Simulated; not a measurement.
Single points with r2SCAN, PAW, spin-restricted, at the geometries given.

Problem. Which of them gave these results: no gap, pressure 3.1 GPa, largest force 0.74 eV/Å, largest positive Bader charge +1.95 e?
A.
SrTl (500 eV, 8×8×8 mesh on the cell that ran, as a rule the primitive one, fermi-dirac 0.0272 eV)
Space group Pm-3m (No. 221). a = 4.042 Å, b = 4.042 Å, c = 4.042 Å, α = 90.00°, β = 90.00°, γ = 90.00°
| atom | site | symmetry | x | y | z |
| --- | --- | --- | --- | --- | --- |
| Sr | 1a | m-3m | 0.0000 | 0.0000 | 0.0000 |
| Tl | 1b | m-3m | 0.5000 | 0.5000 | 0.5000 |
B.
ThSi2Pt2 (500 eV, 9×9×9 mesh on the cell that ran, as a rule the primitive one, fermi-dirac 0.0424 eV)
```
Si Pt Th
1.0
     0.00000    4.26053    0.00000
     4.26053    0.00000    0.00000
     2.13027    2.13027   -4.89845
Si Pt Th
2 2 1
Direct
  0.37500 0.37500 0.25000
  0.62500 0.62500 0.75000
  0.75000 0.25000 0.50000
  0.25000 0.75000 0.50000
  0.00000 0.00000 0.00000
```
C.
LiBO2 (500 eV, 9×9×9 mesh on the cell that ran, as a rule the primitive one, fermi-dirac 0.1 eV)
```cif
data_structure
_symmetry_space_group_name_H-M 'I-42d'
_symmetry_Int_Tables_number 122
_cell_length_a 4.1662
_cell_length_b 4.1662
_cell_length_c 6.4647
_cell_angle_alpha 90.000
_cell_angle_beta 90.000
_cell_angle_gamma 90.000
_cell_volume 112.21
loop_
_atom_site_label
_atom_site_type_symbol
_atom_site_symmetry_multiplicity
_atom_site_Wyckoff_symbol
_atom_site_fract_x
_atom_site_fract_y
_atom_site_fract_z
_atom_site_occupancy
Li1 Li 4 b 0.50000 0.50000 0.00000 1
B1 B 4 a 0.00000 0.00000 0.00000 1
O1 O 8 d 0.15740 0.25000 0.12500 1
```

Solution. B. The others gave SrTl: no gap, 0.5 GPa; LiBO2: gap 8.19 eV, 4.3 GPa.

Origins: ThSi2Pt2, a database entry at a rescaled volume; SrTl, a database entry at a rescaled volume; LiBO2, a database entry at a rescaled volume.

Run times: 3 timed runs behind this (inputs of 2 to 8 atoms) took 45 s to 1.7 min of wall time each, on one thread (processor not recorded). The program was a development build.
